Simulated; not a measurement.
**YIn (Pm-3m), a sublattice moved along a line**

The calculation used DFT PBEsol, scalar-relativistic, plane waves, PAW. Cutoff 420 eV, Γ-centred 12×12×12 k-points, Gaussian smearing of 0.15 eV. No spin polarisation. Energies are free energies at this smearing, counted from the undisturbed cell; pressure is positive in compression.

The starting cell (as given, not relaxed at this level; it stands at -4.4 GPa, and it needn't be the usual structure):

```yaml
crystal:
  lattice:
    - [3.81000, 0.00000, 0.00000]
    - [0.00000, 3.81000, 0.00000]
    - [0.00000, 0.00000, 3.81000]
  atoms:
    - { symbol: Y, position: [0.50000, 0.50000, 0.50000] }
    - { symbol: In, position: [0.00000, 0.00000, 0.00000] }
```

Every In atom is moved by x along the Cartesian unit vector (-0.577, -0.577, -0.577); the cell and all other atoms stay fixed. The cell is metallic on the mesh throughout.

| x (Å) | ΔE (meV/cell) | force along x on the moved atoms (eV/Å) | pressure (GPa) |
| --- | --- | --- | --- |
| -0.3000 | 113.6 | 0.82 | -3.2 |
| -0.1500 | 26.8 | 0.36 | -4.1 |
| 0.0000 | 0.0 | 0.00 | -4.4 |
| 0.0375 | 1.6 | -0.09 | -4.4 |
| 0.0750 | 6.6 | -0.18 | -4.3 |
| 0.1125 | ? | ? | -4.2 |
| 0.1875 | 42.3 | -0.47 | -3.9 |
| 0.2250 | 61.8 | -0.57 | -3.7 |
| 0.2625 | ? | ? | -3.5 |

By symmetry 0.3000 repeats -0.3000, -0.2250 repeats 0.2250, 0.1500 repeats -0.1500, -0.0750 repeats 0.0750 in energy, with the opposite slope along the path.

(1) Give the withheld values.

Results:

(1) ΔE (meV/cell) at x (Å) = 0.1125: 14.9; force along x on the moved atoms (eV/Å) at x (Å) = 0.1125: -0.27; ΔE (meV/cell) at x (Å) = 0.2625: 85.4; force along x on the moved atoms (eV/Å) at x (Å) = 0.2625: -0.69.

Cost: 7 of the runs behind this (PBEsol single point; inputs of 2 atoms) needed 4 to 15 s of wall time each (median 15 s), on one thread of Arm Neoverse V1. Launch command: `dft run input.yaml --threads 1 --pin off --max-ram 2560MiB --backend cpu --events-out ev --progress --plain --runs-dir out`. The hosts were shared, and the program was a development build.
